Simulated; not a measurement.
The system is CoIr.

```
CELL_PARAMETERS angstrom
1.32421 0.76453 4.16478
-1.32421 0.76453 4.16478
0.00000 -1.52907 4.16478
ATOMIC_POSITIONS crystal
Ir 0.50000 0.50000 0.50000
Co 0.00000 0.00000 0.00000
```

The cell comes from a database or a generator and needn't be the stable form of this composition.

```yaml
Program: an electronic-structure code
Task: relaxation of cell and atoms
Functional: PBE
Potentials_or_basis: built-in PAW
Cutoff: "420 eV (not typed: the program's choice for these potentials)"
k_mesh: 12 × 12 × 12
Occupations: fermi-dirac, width 0.05 eV
Spin: collinear spin, ferromagnetic start
Starting_moments: "[0.6, 2.0] μB"
```

At the start: volume 12.65 Å³/atom.

Task: Where does the relaxation end?

Result: It ends after 5 steps and the volume is 12.93 Å³/atom (+2.2 %); space group R-3m (No. 166, to 0.05 Å); moment 1.68 μB per cell.

The path:
| step | energy change (eV) | largest force (eV/Å) | volume (Å³) |
| --- | --- | --- | --- |
| 1 | 0.0000 | 0.0000 | 25.30 |
| 2 | -0.0084 | 0.0000 | 25.99 |
| 3 | -0.0095 | 0.0000 | 25.86 |
| 4 | -0.0095 | 0.0000 | 25.86 |
| 5 | -0.0100 | 0.0000 | 25.86 |

Final structure:
```cif
data_structure
_symmetry_space_group_name_H-M 'P 1'
_symmetry_Int_Tables_number 1
_cell_length_a 4.4765
_cell_length_b 4.4765
_cell_length_c 4.4765
_cell_angle_alpha 34.638
_cell_angle_beta 34.638
_cell_angle_gamma 34.638
_cell_volume 25.86
loop_
_atom_site_label
_atom_site_type_symbol
_atom_site_fract_x
_atom_site_fract_y
_atom_site_fract_z
_atom_site_occupancy
Ir1 Ir 0.50000 0.50000 0.50000 1
Co1 Co 0.00000 0.00000 0.00000 1
```

Caveat: the plane-wave basis is chosen anew once the cell has moved, so the energies of steps on either side of that aren't comparable.

The PBE cell relaxation behind this (2 atoms in its input) took 14 s (wall time) on 2 threads of AMD EPYC 9R45 (Zen 5), with a peak memory of 0.54 GiB. The command was `dft run input.yaml --threads 2 --pin off --max-ram 5632MiB --backend cpu --events-out ev --progress --plain --runs-dir out`. The host was shared, and the program was a development build.
